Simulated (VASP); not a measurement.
The system is MnN.

```
CELL_PARAMETERS angstrom
0.00000 2.06869 2.06869
2.06869 0.00000 2.06869
2.06869 2.06869 0.00000
ATOMIC_POSITIONS crystal
Mn 0.00000 0.00000 0.00000
N 0.50000 0.50000 0.50000
```

Measurements of this composition are mostly on another form, of space group No. 139.

```yaml
Program: VASP 6.6.1
Task: single point
Functional: PBE
Potentials_or_basis: VASP PAW PBE potentials, release 64 (Mn_pv, N)
Cutoff: 520 eV
k_mesh: 11 × 11 × 11
Occupations: fermi-dirac, width 0.05 eV
Spin: collinear spin, ferromagnetic start
Starting_moments: "[4.0, 0.0] μB"
```

On this cell: pressure -2.9 GPa; largest force zero by symmetry; net moment 2.95 μB per cell; site moments Mn +2.85; N +0.03 μB; band gap on the k mesh none (metal or under the smearing width).

The same run follows on a disturbed copy (atoms moved at random, drawn with an rms of 0.05 Å):

```
Mn N
1.0
     0.00000    2.06869    2.06869
     2.06869    0.00000    2.06869
     2.06869    2.06869    0.00000
Mn N
1 1
Direct
  0.99097 0.00396 0.01807
  0.50931 0.49691 0.49695
```

Q: What changes?

A: The energy (extrapolated to zero smearing) moves by +5.8 meV/atom; pressure -3.3 GPa; largest force 0.359 eV/Å; net moment 2.89 μB per cell; site moments Mn +2.81; N +0.03 μB; band gap on the k mesh none (metal or under the smearing width).

Forces in eV/Å, atoms in the order of the input:
```
Mn  -0.331 -0.033  0.135
N    0.331  0.033 -0.135
```

Stress tensor (GPa, compression positive):
```
-2.64  0.01 -0.04
 0.01 -3.70  0.00
-0.04  0.00 -3.54
```

Caveats: a cell with one magnetic atom can't hold antiferromagnetic order, which such compounds often take.

Of two timed runs behind this (PBE single point; inputs of 2 atoms), the shorter needed 61 s of wall time and the longer 11 min, on one MPI rank of AMD EPYC 7R13 (Zen 3). Launch command: `mpirun -np 1 vasp_std > vasp.out`. The hosts were shared, so the times are rough.
